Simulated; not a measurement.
Cu2O (Pn-3m) from a database of computed structures, relaxed with r2SCAN: the symmetry is Pn-3m (No. 224, cubic); a = 4.246 Å in the conventional setting, 12.76 Å³ an atom. Around Cu lie 2 O at 1.84 Å; around O lie 4 Cu at 1.84 Å. It was then strained (uniaxial along z, other directions held), atoms relaxed again within the symmetry left. Unstrained, HSE06 gives 2.033 eV (Γ, 4×4×4 mesh), and the band edges keep their places in every row. Only one sign of strain is shown, since it lowers the symmetry, and equivalent edge states can then move with another slope on the other side. Stress is positive in compression. No spin polarisation and no zero-point or thermal motion.

Axes as in this cell:
```
CELL_PARAMETERS angstrom
4.24608 0.00000 0.00000
0.00000 4.24608 0.00000
0.00000 0.00000 4.24608
ATOMIC_POSITIONS crystal
Cu 0.25000 0.25000 0.75000
Cu 0.75000 0.25000 0.25000
Cu 0.25000 0.75000 0.25000
Cu 0.75000 0.75000 0.75000
O 0.50000 0.50000 0.50000
O 0.00000 0.00000 0.00000
```

```csv
strain (%),ε,"ΔE_g, HSE06 (eV)","Δσ_zz, r2SCAN (GPa)","Δ(mean ε∞, r2SCAN)"
+1.0,+0.0100,-0.039,-1.37,-0.09
+3.0,+0.0300,-0.114,-3.96,-0.24
+4.0,+0.0400,-0.152,-5.20,-0.31
```

(1) Fit ΔE_g = a x + b x² to these rows by least squares, with x = ε.

(2) Fit the change of σ_zz in the same way.

(3) Predict the withheld row at +2.0 % (x = +0.0200).

(4) Fit the last column too (unstrained value 8.31), and predict it for the withheld row.

Results:

(1) The normal equations take Σx² = 2.600e-03, Σx³ = 9.200e-05, Σx⁴ = 3.380e-06, ΣxΔE = -9.890e-03 and Σx²ΔE = -3.497e-04, and give a = -3.88 eV, b = +2.0 eV; the largest residual is 0.000 eV.

(2) Δσ_zz = -138.8 x + (220) x² GPa. The slope, 139 GPa, is C₁₁ in these axes.

(3) ΔE_g ≈ -3.88 × (+0.0200) + (2.0) × (+0.0200)² = -0.077 eV, and Δσ_zz ≈ -2.69 GPa. The runs give -0.077 eV and -2.69 GPa, off by 0.000 eV and 0.00 GPa.

(4) Δ = -9.13 x + (35.2) x², which gives -0.17 at x = +0.0200; the run gives -0.16.

For a response run the program warns that the ground state's bands aren't all converged, so ε∞ carries an extra error.

Timing: 15 timed runs behind this (inputs of 6 atoms) took 4.4 to 89 s of wall time each (median 36 s), on 2 threads of AMD EPYC 7R13 (Zen 3), plus one NVIDIA H100 GPU for 10 of the runs. Among them: r2SCAN single point (5 runs), 4.4 to 8.7 s each on 2 threads; HSE06 single point (5 runs), 21 to 42 s each on one NVIDIA H100 GPU, with 2 threads. This isn't a like-for-like benchmark. The hosts were shared, so the times are rough. The program was a development build.
